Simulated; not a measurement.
Crystal: NaCrO2.

```
Cr Na O
1.0
     1.49540    0.86337    5.25411
    -1.49540    0.86337    5.25411
     0.00000   -1.72674    5.25411
Cr Na O
1 1 2
Direct
  0.00000 0.00000 0.00000
  0.50000 0.50000 0.50000
  0.73280 0.73280 0.73280
  0.26720 0.26720 0.26720
```

The cell is a database's computed one.

Base run:

| Quantity | Value |
| --- | --- |
| Program | unnamed code |
| Functional | BLYP |
| Potentials or basis | built-in PAW |
| Cutoff | 420 eV (not typed: the program's choice for these potentials) |
| k mesh | 10 × 10 × 10 |
| Occupations | fermi-dirac, width 0.05 eV |
| Spin | collinear spin, ferromagnetic start |
| Starting moments | [3.0, 0.0, 0.0, 0.0] μB |

Its results: band gap on the k mesh 1.24 eV, indirect (least direct gap 1.47 eV); pressure 8.8 GPa; net moment 3.00 μB per cell; site moments Cr +2.42; Na +0.00; O +0.04 μB; largest force 0.193 eV/Å.

**Question.** The run is repeated on the same cell with these changes: functional from BLYP to PBE; occupations from fermi-dirac, width 0.05 eV to gaussian, width 0.011 eV. What comes out?

**Answer.** Band gap on the k mesh 1.33 eV, indirect (least direct gap 1.55 eV); pressure 4.3 GPa; net moment 3.00 μB per cell; site moments Cr +2.43; Na +0.00; O +0.03 μB; largest force 0.040 eV/Å.

Caveats: a cell with one magnetic atom can't hold antiferromagnetic order, which such compounds often take; the PAW data sets come from PBE, with cores solved anew for the run's functional, which leaves a small shift of forces and pressure (some runs).

Wall times with 4 atoms in the input: PBE single point, 11 s on 2 threads of Arm Neoverse V1; BLYP band structure, 13 s on 2 threads of Arm Neoverse V2. Launch command: `dft run input.yaml --threads 2 --pin off --max-ram 5632MiB --backend cpu --events-out ev --progress --plain --runs-dir out`. Each time covers all that its run computed. The hosts were shared, so the times are rough. The program was a development build.
